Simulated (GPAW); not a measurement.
Runs of GPAW 26.7.0 on SiO2. Symmetry: P4_2/mnm, No. 136, tetragonal system. Conventional cell: a = 4.233 Å, b = 4.233 Å, c = 2.693 Å, α = 90.00°, β = 90.00°, γ = 90.00°. Around Si (site symmetry mmm) lie 6 O at 1.78 to 1.84 Å. Around O (site symmetry m2m) lie 3 Si at 1.78 to 1.84 Å. The cell comes from a database or a generator and needn't be the stable form of this composition.

| task | level | potentials or basis | k mesh | band path | band points | gap on the mesh (eV) | pressure (GPa) | V0 of scaled cells (Å³/atom) | B0 (GPa) | largest force (eV/Å) |
| --- | --- | --- | --- | --- | --- | --- | --- | --- | --- | --- |
| band structure | LDA | the program's PAW data sets (release 1.2.1) made for this functional, pw | 5 × 5 × 8 | GXMGZRAZ,XR,MA | 60 | (b) | (d) | - | - | 0.04 |
| equation of state | PBEsol | PAW data sets generated in the run's folder for this functional, pw | 5 × 5 × 8 | - | - | - | - | 7.98 | 316 | - |
| band structure | r2SCAN | GPAW PAW data sets (gpaw-data 1.2.1), pw | 5 × 5 × 8 | GXMGZRAZ,XR,MA | 60 | (c) | -6.4 | - | - | 0.04 |
| equation of state | LDA | the program's PAW data sets (release 1.2.1) made for this functional, pw | 5 × 5 × 8 | - | - | - | - | 7.80 | 336 | - |
| band structure | PBEsol | PAW data sets generated in the run's folder for this functional, pw | 5 × 5 × 8 | GXMGZRAZ,XR,MA | 60 | 5.02 | (a) | - | - | 0.06 |
| single point | TB-mBJ | GPAW PAW data sets for LDA (gpaw-data 1.2.1), pw | 6 × 6 × 8 | - | - | 6.84 | - | - | - | - |

Alike in all rows: no spin polarisation; cell as given; cutoff (eV) 800; smearing fermi-dirac 0.05 eV.

Problem. Estimate the missing entries.

Solution. (a) -2.8; (b) 5.04; (c) 6.08; (d) -10.0.

Caveats: the cell was scaled at fixed shape and fractional positions, which overstates the stiffness of a crystal with free parameters, most of all of layers and chains (some runs); the PAW data sets were made with another functional, which shifts forces and pressure a little (some runs); a model potential gives levels but no total energy (some runs).

A k mesh can miss the band edges.

Runs at the PBE level aren't shown here.

Wall times with 6 atoms in the input: LDA band structure, 76 s; PBEsol band structure, 1.7 min; r2SCAN band structure, 4.1 min; TB-mBJ single point, 4.2 min; LDA equation of state, 6.4 min; PBEsol equation of state, 6.6 min. They ran on one thread of Arm Neoverse V2 or Intel Xeon Platinum 8488C (Sapphire Rapids). The times give a sense of scale, and aren't a controlled comparison. The hosts were shared with other jobs, which can slow a run.
